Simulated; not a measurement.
**Equation of state of LaSe**

```
CELL_PARAMETERS angstrom
0.00000 3.02400 3.02400
3.02400 0.00000 3.02400
3.02400 3.02400 0.00000
ATOMIC_POSITIONS crystal
La 0.00000 0.00000 0.00000
Se 0.50000 0.50000 0.50000
```

The cell is COD entry 1537354, as deposited and not checked against the literature; nothing was relaxed.

Spin–orbit coupling is left out, though it moves levels of the heavy atoms by tenths of an eV or more.

All numbers are computed: DFT, PBEsol, all-electron LAPW, scalar-relativistic; DFT, PBEsol, PAW with the program's default frozen-core files, scalar-relativistic.

For LAPW: a Γ-centred 7×7×7 k mesh, Fermi–Dirac smearing of 0.02 eV, basis error target 0.25 meV/atom, no spin polarisation. PAW takes a cutoff of 420 eV at this cell (files made with PBE, cores remade for this functional). The runs share mesh, smearing and spin set-up. Plane-wave (PAW) pressures include the program's estimate of the Pulay term.

The cell above is scaled evenly, with fractional coordinates and shape held.

```
V/V(cell)  V (Å³/atom)  P, LAPW (GPa)  P, PAW (GPa)  free energy over the lowest listed, PAW (meV/atom)
   0.9400       25.994           4.17          4.14                                                15.6
   0.9800       27.100           0.54          0.51                                                 0.0
   1.0000       27.653          -0.99         -1.02                                                 0.9
   1.0100       27.930          -1.70         -1.72                                                 3.3
   1.0400       28.759          -3.59         -3.60                                                17.2
```

Task: What do Birch–Murnaghan fits to the pressures give?

Result: LAPW: V0 = 27.29 Å³/atom, B0 = 77 GPa, B0′ = 4.6; PAW: V0 = 27.28 Å³/atom, B0 = 77 GPa, B0′ = 4.6.

PAW's V0 lies -0.03 % from the all-electron value and its B0 0.0 %. Symmetry fixes shape and coordinates here, so this is the relaxed modulus.

Cost: 10 timed runs behind this (inputs of 2 atoms) took 3.9 to 24 s of wall time each (median 13 s), on one thread of Arm Neoverse V1. Launch command: `dft run input.yaml --threads 1 --pin off --max-ram 3072MiB --backend cpu --events-out ev --progress --plain --runs-dir out`. The hosts were shared, and the program was a development build.
